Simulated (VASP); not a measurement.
# Al2O3 (P2_1/m) in VASP: electric field gradients with r2SCAN

Aim: the electric field gradients of Al2O3 with r2SCAN.

Everything below comes from runs of VASP 6.6.1. Logs are shortened: lines on timing, memory, paths and dates and some standing lists are left out, and cuts for length are marked.

## Step 1: Starting point

It takes space group P2_1/m (No. 11, monoclinic). The conventional cell has a = 7.114 Å, b = 2.914 Å, c = 13.842 Å, α = 90.00°, β = 102.88°, γ = 90.00°. Al (site symmetry m) is surrounded by 6 O at 1.86 to 1.97 Å. Around Al (site symmetry m) lie 4 O at 1.78 to 1.89 Å. Al (site symmetry m) is surrounded by 6 O at 1.93 to 1.97 Å. Around Al (site symmetry m) lie 4 O at 1.79 to 1.83 Å. Around Al (site symmetry m) lie 6 O at 1.79 to 2.01 Å. Around Al (site symmetry m) lie 4 O at 1.78 to 1.92 Å. O (site symmetry m) has 3 Al at 1.87 to 1.97 Å as nearest neighbours. O (site symmetry m) has 3 Al at 1.78 to 1.82 Å as nearest neighbours.

The cell comes from a database or a generator and needn't be the stable form of this composition.

## Step 2: Electric field gradients, r2SCAN

Contents of POSCAR:

```
Al2O3
1.0
    7.1144380000      0.0000000000      0.0000000000
    0.0000000000      2.9137090000      0.0000000000
   -3.0850460000      0.0000000000     13.4941800000
Al O
12 18
Direct
    0.1739020000      0.7500000000      0.0278440000
    0.5617300000      0.7500000000      0.1127430000
    0.1976210000      0.2500000000      0.2127330000
    0.8131700000      0.2500000000      0.2976120000
    0.5333400000      0.7500000000      0.4122660000
    0.1513360000      0.7500000000      0.3975700000
    0.8486640000      0.2500000000      0.6024300000
    0.4666600000      0.2500000000      0.5877340000
    0.1868300000      0.7500000000      0.7023880000
    0.8023790000      0.7500000000      0.7872670000
    0.4382700000      0.2500000000      0.8872570000
    0.8260980000      0.2500000000      0.9721560000
    0.3421000000      0.2500000000      0.0020840000
    0.6853030000      0.2500000000      0.1677770000
    0.0410290000      0.2500000000      0.0776500000
    0.3329540000      0.7500000000      0.1603020000
    0.6948710000      0.7500000000      0.3298450000
    0.0545820000      0.7500000000      0.2567980000
    0.3577630000      0.2500000000      0.3450080000
    0.0132620000      0.2500000000      0.4067730000
    0.6460960000      0.2500000000      0.4956160000
    0.3539040000      0.7500000000      0.5043840000
    0.9867380000      0.7500000000      0.5932270000
    0.6422370000      0.7500000000      0.6549920000
    0.9454180000      0.2500000000      0.7432020000
    0.3051290000      0.2500000000      0.6701550000
    0.6670460000      0.2500000000      0.8396980000
    0.9589710000      0.7500000000      0.9223500000
    0.3146970000      0.7500000000      0.8322230000
    0.6579000000      0.7500000000      0.9979160000
```

Contents of INCAR.step1:

```
SYSTEM = Al2O3
  PREC = Accurate
  ENCUT = 520
  ISMEAR = -1
  SIGMA = 0.02
  LREAL = Auto
  LASPH = .True.
  NELM = 100
  NBANDS = 93
  GGA = PE
  ALGO = Normal
  EDIFF = 1E-4
  LWAVE = .True.
  LCHARG = .False.
```

Contents of INCAR.step2:

```
SYSTEM = Al2O3
  PREC = Accurate
  ENCUT = 520
  EDIFF = 1E-8
  ISMEAR = -1
  SIGMA = 0.02
  LREAL = Auto
  LASPH = .True.
  NELM = 100
  ALGO = Normal
  ISIF = 2
  LWAVE = .False.
  LCHARG = .False.
  METAGGA = R2SCAN
  LMIXTAU = .True.
  LEFG = .True.
  NBANDS = 93
  ISTART = 1
```

Contents of KPOINTS:

```
Automatic mesh
0
Gamma
  4 8 2
  0 0 0
```

Potentials or basis: VASP PAW PBE potentials, release 64 (Al, O).

Started as:

```sh
$ cat potpaw_PBE.64/Al/POTCAR potpaw_PBE.64/O/POTCAR > POTCAR
$ cp INCAR.step1 INCAR
$ mpirun -np 1 vasp_std > vasp.out
$ cp INCAR.step2 INCAR
$ mpirun -np 1 vasp_std > vasp.out
```

OUTCAR:

```text
SYSTEM = Al2O3
   PREC = Accurate
   ENCUT = 520
   EDIFF = 1E-8
   ISMEAR = -1
   LREAL = Auto
   LASPH = .True.
   NELM = 100
   ISIF = 2
   METAGGA = R2SCAN
   ISTART = 1

 ion  position               nearest neighbor table
   1  0.174  0.750  0.028-  28 1.86  16 1.93  15 1.94  15 1.94  13 1.97  13 1.97   2 2.75  12 2.83
                            12 2.83   3 2.92   3 2.92  11 3.33  11 3.33
   2  0.562  0.750  0.113-  14 1.78  14 1.78  30 1.87  16 1.89  13 2.42  13 2.42   1 2.75   4 3.14
                             4 3.14  12 3.33  12 3.33
   3  0.198  0.250  0.213-  19 1.93  18 1.95  18 1.95  15 1.95  16 1.97  16 1.97   1 2.92   1 2.92
                             6 3.03   6 3.03   4 3.21
   4  0.813  0.250  0.298-  17 1.79  17 1.79  14 1.82  20 1.83  18 2.41  18 2.41   6 2.89   6 2.89
                             2 3.14   2 3.14   5 3.16   5 3.16   3 3.21
   5  0.533  0.750  0.412-  17 1.79  21 1.92  21 1.92  22 2.00  19 2.01  19 2.01   6 2.68   8 2.96
                             8 2.96   4 3.16   4 3.16
   6  0.151  0.750  0.398-  20 1.78  20 1.78  22 1.82  18 1.92  19 2.30  19 2.30   5 2.68   4 2.89
                             4 2.89   3 3.03   3 3.03
   7  0.849  0.250  0.602-  23 1.78  23 1.78  21 1.82  25 1.92  24 2.30  24 2.30   8 2.68   9 2.89
                             9 2.89  10 3.03  10 3.03
   8  0.467  0.250  0.588-  26 1.79  22 1.92  22 1.92  21 2.00  24 2.01  24 2.01   7 2.68   5 2.96
                             5 2.96   9 3.16   9 3.16
   9  0.187  0.750  0.702-  26 1.79  26 1.79  29 1.82  23 1.83  25 2.41  25 2.41   7 2.89   7 2.89
[... 11 lines left out ...]
  17  0.695  0.750  0.330-   4 1.79   4 1.79   5 1.79
  18  0.055  0.750  0.257-   6 1.92   3 1.95   3 1.95   4 2.41   4 2.41
  19  0.358  0.250  0.345-   3 1.93   5 2.01   5 2.01   6 2.30   6 2.30
  20  0.013  0.250  0.407-   6 1.78   6 1.78   4 1.83
  21  0.646  0.250  0.496-   7 1.82   5 1.92   5 1.92   8 2.00
  22  0.354  0.750  0.504-   6 1.82   8 1.92   8 1.92   5 2.00
  23  0.987  0.750  0.593-   7 1.78   7 1.78   9 1.83
  24  0.642  0.750  0.655-  10 1.93   8 2.01   8 2.01   7 2.30   7 2.30
  25  0.945  0.250  0.743-   7 1.92  10 1.95  10 1.95   9 2.41   9 2.41
  26  0.305  0.250  0.670-   9 1.79   9 1.79   8 1.79
  27  0.667  0.250  0.840-  11 1.89  12 1.93  10 1.97  10 1.97
  28  0.959  0.750  0.922-   1 1.86  12 1.94  12 1.94  10 1.95
  29  0.315  0.750  0.832-  11 1.78  11 1.78   9 1.82
  30  0.658  0.750  0.998-   2 1.87  12 1.97  12 1.97  11 2.42  11 2.42

  LATTYP: Found a simple monoclinic cell.
 ALAT       =     7.1144380000
 B/A-ratio  =     0.4095487233
 C/A-ratio  =     1.9456689256
 COS(beta)  =    -0.2228702510

  Lattice vectors:

 A1 = (   7.1144380000,   0.0000000000,   0.0000000000)
 A2 = (   0.0000000000,   2.9137090000,   0.0000000000)
 A3 = (  -3.0850460000,   0.0000000000,  13.4941800000)

Analysis of symmetry for initial positions (statically):
=====================================================================
 Subroutine PRICEL returns:
 Original cell was already a primitive cell.

 Routine SETGRP: Setting up the symmetry group for a
 simple monoclinic supercell.

 Subroutine GETGRP returns: Found  4 space group operations
 (whereof  2 operations were pure point group operations)
 out of a pool of  4 trial point group operations.

The static configuration has the point symmetry S_2 .
 The point group associated with its full space group is C_2h.

Analysis of symmetry for dynamics (positions and initial velocities):
=====================================================================
 Subroutine PRICEL returns:
 Original cell was already a primitive cell.

 Routine SETGRP: Setting up the symmetry group for a
 simple monoclinic supercell.

 Subroutine GETGRP returns: Found  4 space group operations
 (whereof  2 operations were pure point group operations)
 out of a pool of  4 trial point group operations.

The dynamic configuration has the point symmetry S_2 .
 The point group associated with its full space group is C_2h.

 Subroutine INISYM returns: Found  4 space group operations
 (whereof  2 operations are pure point group operations),
 and found     1 'primitive' translations

----------------------------------------------------------------------------------------

                                     Primitive cell

  volume of cell :     279.7263

[... 159 lines left out ...]
   ISMEAR =    -1;   SIGMA  =   0.02  broadening in eV -4-tet -1-fermi 0-gaus
   EFERMI_NEDOS =   21; number of points for ismear=-14 and -15
   IALGO  =     38    algorithm
   IMIX   =      4    mixing-type and parameters
     AMIX     =   0.40;   BMIX     =  1.00
     AMIX_MAG =   1.60;   BMIX_MAG =  1.00
  volume/ion in A,a.u.               =       9.32        62.92
  Fermi-wavevector in a.u.,A,eV,Ry     =   1.312053  2.479420 23.422184  1.721482
  Thomas-Fermi vector in A             =   2.442472
   LORBIT       =      0    0 simple, 1 ext, 2 COOP (PROOUT), +10 PAW based schemes
   METAGGA = R2SCAN    functional components
   LHFCALC =     F    Hartree Fock is set to
   AEXX    =    0.0000 exact exchange contribution
   IVDW    =     0    specifies the selected vdW correction
   LEPSILON=     F    determine dielectric tensor
   LRPA    =     F    only Hartree local field effects (RPA)
 non-spin polarized calculation
  energy-cutoff  :      520.00
  volume of cell :      279.73
 maximum number of plane-waves:      7573
 NGX is ok and might be reduce to    54
   NGX = 27   NGY = 11   NGZ = 51

 number of electron     143.9999993 magnetization

 Free energy of the ion-electron system (eV)
  ---------------------------------------------------
  ext. energy  EPLUGINS =         0.00000000
  ---------------------------------------------------
  free energy    TOTEN  =      -285.32341991 eV

  energy without entropy =     -285.32341991  energy(sigma->0) =     -285.32341991

 E-fermi :   5.4938     XC(G=0): -11.6670

 val. band max:        5.0037727436   @ k =   0.0000   0.0000   0.0000
 cond. band min:      10.5226120433   @ k =   0.0000   0.0000   0.0000
 fundamental gap:      5.5188392996
 Fermi energy:         5.4938457922

 k-point     1 :       0.0000    0.0000    0.0000
  band No.  band energies     occupation
      1     -15.2168      2.00000
      2     -14.9584      2.00000
      3     -14.6107      2.00000
      4     -14.0864      2.00000
      5     -14.0601      2.00000
      6     -13.9181      2.00000
[... 2077 lines left out ...]
     83      15.9200      0.00000
     84      15.9816      0.00000

 [... further k-points ...]

 [bands above 84 left out]

------------------------ aborting loop because EDIFF is reached ----------------------------------------

  FORCE on cell =-STRESS in cart. coord.  units (eV):
  Direction    XX          YY          ZZ          XY          YZ          ZX
  --------------------------------------------------------------------------------------
  -------------------------------------------------------------------------------------
  Total      -12.0593077    -13.1967351    -12.3104752      0.0000000      0.0000000     -0.2417845
  in kB      -69.0716268    -75.5864256    -70.5102294      0.0000000      0.0000000     -1.3848598
  external PRESSURE =     -71.7227606 kB  Pullay stress =       0.0000000 kB

 VOLUME and BASIS-vectors are now :
 -----------------------------------------------------------------------------
  energy-cutoff  :      520.00
  volume of cell :      279.73
      direct lattice vectors                 reciprocal lattice vectors
     7.114438000  0.000000000  0.000000000     0.140559240  0.000000000  0.032134722
     0.000000000  2.913709000  0.000000000     0.000000000  0.343205173  0.000000000
    -3.085046000  0.000000000 13.494180000     0.000000000  0.000000000  0.074106022

 POSITION                                       TOTAL-FORCE (eV/Angst)
 -----------------------------------------------------------------------------------
      1.15131      2.18528      0.37573        -0.050068     -0.000000      0.024034
      3.64858      2.18528      1.52137         0.107671      0.000000      0.094665
      0.74967      0.72843      2.87066        -0.000379      0.000000     -0.028454
      4.86710      0.72843      4.01603        -0.118588     -0.000000      0.078608
      2.52255      2.18528      5.56319         0.075236     -0.000000     -0.008487
     -0.14985      2.18528      5.36488        -0.153084     -0.000000      0.009060
[... 22 lines left out ...]
     -0.32855      2.18528     11.23017         0.166304     -0.000000      0.007920
      1.60197      2.18528     13.46606         0.061032     -0.000000      0.083248
 -----------------------------------------------------------------------------------
    total drift:                                0.000000      0.000000     -0.000000

  FREE ENERGIE OF THE ION-ELECTRON SYSTEM (eV)
  ---------------------------------------------------
  free  energy   TOTEN  =      -285.3234199058 eV

  energy  without entropy=     -285.3234199058  energy(sigma->0) =     -285.32341991

 Electric field gradients (V/A^2)
---------------------------------------------------------------------
 ion       V_xx      V_yy      V_zz      V_xy      V_xz      V_yz
---------------------------------------------------------------------
   1      -0.902     0.655     0.247    -0.000   -13.931    -0.000
   2       1.400   -14.243    12.843     0.000    16.392    -0.000
   3       8.075    -2.217    -5.858     0.000     0.052    -0.000
   4      19.072    -5.981   -13.091    -0.000   -27.462    -0.000
   5      -6.474     6.318     0.156     0.000    16.327    -0.000
   6      13.700   -18.061     4.360    -0.000   -22.651    -0.000
[... 22 lines left out ...]
  29     -21.691    16.975     4.717     0.000    49.139    -0.000
  30       1.640    18.943   -20.582    -0.000    -5.273     0.000
---------------------------------------------------------------------

 Electric field gradients after diagonalization (V/A^2)
 (convention: |V_zz| > |V_xx| > |V_yy|)
----------------------------------------------------------------------
 ion       V_xx      V_yy      V_zz     asymmetry (V_yy - V_xx)/ V_zz
----------------------------------------------------------------------
   1      13.615     0.655   -14.270       0.908
   2     -14.243   -10.240    24.484       0.163
   3      -5.858    -2.217     8.075       0.451
   4     -28.833    -5.981    34.814       0.656
   5      13.501     6.318   -19.819       0.362
   6     -18.061   -14.097    32.158       0.123
[... 22 lines left out ...]
  29      42.395    16.975   -59.370       0.428
  30      18.943     2.827   -21.770       0.740
----------------------------------------------------------------------

           NMR quadrupolar parameters

 Cq : quadrupolar parameter    Cq=e*Q*V_zz/h
 eta: asymmetry parameters     (V_yy - V_xx)/ V_zz
 Q  : nuclear electric quadrupole moment in mb (millibarn)
----------------------------------------------------------------------
 ion       Cq(MHz)       eta       Q (mb)
----------------------------------------------------------------------
   1      -0.035       0.908       1.000
   2       0.059       0.163       1.000
   3       0.020       0.451       1.000
   4       0.084       0.656       1.000
   5      -0.048       0.362       1.000
   6       0.078       0.123       1.000
[... 22 lines left out ...]
  29      -0.144       0.428       1.000
  30      -0.053       0.740       1.000
----------------------------------------------------------------------
```

Run time: 50 min. Hardware: 1 thread of Intel Xeon Platinum 8559C (Emerald Rapids), shared host; peak memory 0.67 GiB.

Results:

```
Free energy            : -285.3234 eV
Pressure               : -7.2 GPa
Largest force          : 0.359 eV/Å
Band gap on the k mesh : 5.52 eV, direct
```

Forces in eV/Å, atoms in the order of the input:
```
Al  -0.050  0.000  0.024
Al   0.108  0.000  0.095
Al   0.000  0.000 -0.028
Al  -0.119  0.000  0.079
Al   0.075  0.000 -0.008
Al  -0.153  0.000  0.009
Al   0.153  0.000 -0.009
Al  -0.075  0.000  0.008
Al   0.119  0.000 -0.079
Al   0.000  0.000  0.028
Al  -0.108  0.000 -0.095
Al   0.050  0.000 -0.024
O   -0.061  0.000 -0.083
O   -0.166  0.000 -0.008
O    0.182  0.000 -0.144
O   -0.031  0.000 -0.184
O    0.047  0.000  0.046
O    0.205  0.000  0.149
O    0.012  0.000  0.025
O    0.229  0.000 -0.276
O   -0.137  0.000  0.086
O    0.137  0.000 -0.086
O   -0.229  0.000  0.276
O   -0.012  0.000 -0.025
O   -0.205  0.000 -0.149
O   -0.047  0.000 -0.046
O    0.031  0.000  0.184
O   -0.182  0.000  0.144
O    0.166  0.000  0.008
O    0.061  0.000  0.083
```

Stress tensor (GPa, compression positive):
```
-6.91  0.00 -0.14
 0.00 -7.56  0.00
-0.14  0.00 -7.05
```

Levels at points of the mesh, in eV from the valence-band top:
```csv
k point,band 70,band 71,band 72,band 73,band 74,band 75
"(0.00, 0.00, 0.00)",-0.32,-0.03,0.00,5.52,6.91,7.07
"(0.50, 0.00, 0.00)",-0.21,-0.19,-0.14,6.77,7.13,7.39
"(0.00, 0.50, 0.00)",-0.83,-0.62,-0.62,8.64,8.64,9.20
"(0.50, 0.50, 0.00)",-0.72,-0.55,-0.55,8.60,8.60,9.18
"(0.00, 0.00, 0.50)",-0.47,-0.07,-0.01,5.83,6.16,7.73
"(0.50, 0.00, 0.50)",-0.33,-0.23,-0.15,6.84,7.11,7.41
"(0.00, 0.50, 0.50)",-0.87,-0.57,-0.57,8.57,8.57,9.16
"(0.50, 0.50, 0.50)",-0.74,-0.53,-0.53,8.57,8.57,9.17
```

Electric field gradients, principal values (V/Å²):
```
 atom      Vxx      Vyy      Vzz
 1 Al    0.655   13.615  -14.270
 2 Al  -10.240  -14.243   24.484
 3 Al   -2.217   -5.858    8.075
 4 Al   -5.981  -28.833   34.814
 5 Al    6.318   13.501  -19.819
 6 Al  -14.097  -18.061   32.158
 7 Al  -14.097  -18.061   32.158
 8 Al    6.318   13.501  -19.819
 9 Al   -5.981  -28.833   34.814
10 Al   -2.217   -5.858    8.075
11 Al  -10.240  -14.243   24.484
12 Al    0.655   13.615  -14.270
 13 O    2.827   18.943  -21.770
 14 O   16.975   42.395  -59.370
 15 O   -5.730  -19.657   25.387
 16 O   -9.167  -25.595   34.761
 17 O   17.621   46.124  -63.745
 18 O   14.953   15.416  -30.369
 19 O    8.697   25.122  -33.819
 20 O   15.431   24.667  -40.098
 21 O   -4.008  -23.580   27.588
 22 O   -4.008  -23.580   27.588
 23 O   15.431   24.667  -40.098
 24 O    8.697   25.122  -33.819
 25 O   14.953   15.416  -30.369
 26 O   17.621   46.124  -63.745
 27 O   -9.167  -25.595   34.761
 28 O   -5.730  -19.657   25.387
 29 O   16.975   42.395  -59.370
 30 O    2.827   18.943  -21.770
```

Caveat: the PAW data sets were made with another functional, which shifts forces and pressure a little. r2SCAN opens gaps a little over a GGA but as a rule still falls short of measured ones.
